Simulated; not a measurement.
LuN:

```
CELL_PARAMETERS angstrom
0.00000 2.38300 2.38300
2.38300 0.00000 2.38300
2.38300 2.38300 0.00000
ATOMIC_POSITIONS crystal
Lu 0.00000 0.00000 0.00000
N 0.50000 0.50000 0.50000
```

- Program: an electronic-structure code
- Task: relaxation of cell and atoms
- Functional: B3LYP
- Potentials or basis: built-in PAW
- Cutoff: 420 eV (not typed: the program's choice for these potentials)
- k mesh: 5 × 5 × 5
- Occupations: fermi-dirac, width 0.05 eV
- Spin: no spin polarisation

At the start: volume 13.53 Å³/atom.

Task: How do energy, volume and symmetry change on relaxing?

Result: It ends after 7 steps and the volume is 13.82 Å³/atom (+2.1 %); space group Fm-3m (No. 225, to 0.05 Å).

The path:
```
step  energy change (eV)  largest force (eV/Å)  volume (Å³)
   1              0.0000                0.0000        27.06
   2              0.0000                0.0000        28.09
   3             -0.0053                0.0000        27.64
   4             -0.0054                0.0000        27.63
   5             -0.0067                0.0000        27.63
   6             -0.0067                0.0000        27.64
   7             -0.0069                0.0000        27.64
```

Final structure:
```
Lu N
1.0
     0.00000    2.39973    2.39973
     2.39973    0.00000    2.39973
     2.39973    2.39973    0.00000
Lu N
1 1
Direct
  0.00000 0.00000 0.00000
  0.50000 0.50000 0.50000
```

Caveat: the k mesh is coarse (spacing up to 0.46 Å⁻¹), so the values aren't converged, least of all with exact exchange; the plane-wave basis is chosen anew once the cell has moved, so the energies of steps on either side of that aren't comparable; the pressure holds a Pulay correction of +0.4 GPa for the finite cutoff; the PAW data sets come from PBE, with cores solved anew for the run's functional, which leaves a small shift of forces and pressure.

Cost: a run of the B3LYP cell relaxation behind this (2 atoms in its input) took 75 s (wall time) on 2 threads of Arm Neoverse V1, with a peak memory of 0.67 GiB. Command: `dft run input.yaml --threads 2 --pin off --max-ram 5632MiB --backend cpu --events-out ev --progress --plain --runs-dir out`. The host was shared, and the program was a development build.
